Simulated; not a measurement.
Varying the input for Mg

The reference input for the program (plane-wave DFT with PAW):

```yaml
crystal:
  lattice:
    - [0.0, 2.244256, 2.244256]
    - [2.244256, 0.0, 2.244256]
    - [2.244256, 2.244256, 0.0]
  atoms:
    - { symbol: Mg, position: [0.0, 0.0, 0.0] }
basis:
  ecutwfc: 420
kpoints:
  mp_grid: { grid: [10, 10, 10] }
hamiltonian:
  xc: pbe
scf:
  occupations: { method: gaussian, width: 0.1 }
output:
  forces: true
  stress: true
  eigenvalues: true
```

Command:

```bash
dft run input.yaml --threads 1 --pin off --max-ram 1331MiB --backend cpu --events-out ev --progress --plain --runs-dir out
```

The run converges in 6 SCF iterations on 47 irreducible k-points: pressure 0.80 GPa, no gap.

The inputs are trials, many of them unsound on purpose. Their numbers show the effect of the settings and aren't properties of the material. Each trial's input is given as a difference from the reference's; energies are extrapolated to zero smearing where there is one, and pressure is positive in compression. Charged cells sit in a uniform background, and their pressures hang on that convention.

Trial 1 (volume scaled):

```diff
 crystal:
   lattice:
-    - [0.0, 2.244256, 2.244256]
-    - [2.244256, 0.0, 2.244256]
-    - [2.244256, 2.244256, 0.0]
+    - [0.0, 2.0920275585, 2.0920275585]
+    - [2.0920275585, 0.0, 2.0920275585]
+    - [2.0920275585, 2.0920275585, 0.0]
+  symmetry: { detect: true }
 basis:
-  ecutwfc: 420
+  ecutwfc: "11 Ha"
 scf:
+  lower_state_search: standard
```

The run converges in 6 SCF iterations on 47 irreducible k-points: energy 179 meV per atom above the reference, pressure 13.03 GPa, no gap. It warns that the cutoff lies under the recommended one, 420 eV for these potentials.

Trial 2 (volume scaled):

```diff
 crystal:
   lattice:
-    - [0.0, 2.244256, 2.244256]
-    - [2.244256, 0.0, 2.244256]
-    - [2.244256, 2.244256, 0.0]
+    - [0.0, 2.3306572086, 2.3306572086]
+    - [2.3306572086, 0.0, 2.3306572086]
+    - [2.3306572086, 2.3306572086, 0.0]
```

The run converges in 6 SCF iterations on 47 irreducible k-points: energy 19.4 meV per atom above the reference, pressure -2.73 GPa, no gap.

Trial 3:

```diff
+total_charge: 0.5
-basis:
-  ecutwfc: 420
+basis: {}
 kpoints:
-  mp_grid: { grid: [10, 10, 10] }
+  mp_grid: { grid: [0, 4, 4] }
 hamiltonian:
+  dispersion: mbd
+  pseudopotentials: { kind: nc }
 scf:
-  occupations: { method: gaussian, width: 0.1 }
+  occupations: { method: fermi_dirac, width: "0.005 Ry" }
+  convergence: { dr2_threshold: "1e-4 eV" }
+  max_iter: 69
```

The program refuses the input:

```text
Error: YAML parse error: error: line 14 column 15: hamiltonian.dispersion: `mbd` is not `none`, `rvv10`, `d3bj`, `d3bjatm`, `d4` or a map `{method: …, s8: …, a1: …, a2_bohr: …}` (numbers without units, a2 in bohr) or `{method: …, functional: …}`
```

Next try, with these keys changed back:

```diff
 hamiltonian:
-  dispersion: mbd
```

The program refuses the input:

```text
Error: invalid value for `kpoints.mp_grid.grid`: each dimension must be in 1..=255
```

Next try, with these keys changed back:

```diff
 kpoints:
-  mp_grid: { grid: [0, 4, 4] }
+  mp_grid: { grid: [10, 10, 10] }
```

The run converges in 5 SCF iterations on 47 irreducible k-points: at 1143 eV, the cutoff that these potentials take when none is typed, pressure 10.78 GPa (with the neutralising background of the charged cell), no gap. It warns that the SCF threshold is loose for the forces; that the SCF threshold is loose for the stress.

Trial 4:

```diff
 basis:
-  ecutwfc: 420
+  ecutwfc: "28 Ry"
 scf:
+  max_iter: 100
```

The run converges in 6 SCF iterations on 47 irreducible k-points: energy 0.09 meV per atom above the reference, pressure 0.80 GPa, no gap. It warns that the cutoff lies under the recommended one, 420 eV for these potentials.

Trial 5:

```diff
 basis:
-  ecutwfc: 420
+  ecutwfc: 150
+accuracy: low
```

The run converges in 6 SCF iterations on 47 irreducible k-points: energy 15.38 eV per atom above the reference, pressure 4.57 GPa (unreliable at so low a cutoff), no gap. It warns that the cutoff lies under the recommended one, 420 eV for these potentials.

Trial 6 (the one atom moved, which only shifts the crystal as a whole):

```diff
 crystal:
   atoms:
-    - { symbol: Mg, position: [0.0, 0.0, 0.0] }
+    - { symbol: Mg, position: [0.11, 0.745, 0.345] }
 basis:
-  ecutwfc: 420
+  ecutwfc: "8 Ha"
 scf:
+  convergence: { dr2_threshold: "1e-6 eV" }
+relax:
+  adjacent_minimum: "off"
+  f_tol: 0.03
+  max_steps: 5
+magnetization:
+  spin_polarized: true
+  initial_magnetization: 6.0
+  spin_locking: { lock_magnetization: hard }
```

The relaxation ends after 1 step and 9 SCF iterations, 0.00 meV per atom in free energy under its start, at 22.61 Å³/atom: energy 128 eV per atom above the reference, pressure 41.77 GPa (unreliable at so low a cutoff), no gap, cell moment 6.00 μB. It warns that the cutoff lies under the recommended one, 420 eV for these potentials; that the SCF threshold is loose for the forces; that the SCF threshold is loose for the stress.

Wall time of the runs, where recorded: PBE single point (6 runs), 1.2 to 4.4 s each; PBE relaxation, 4.4 s. They ran on one thread (processor not recorded). Each time covers all that its run computed. The program was a development build.
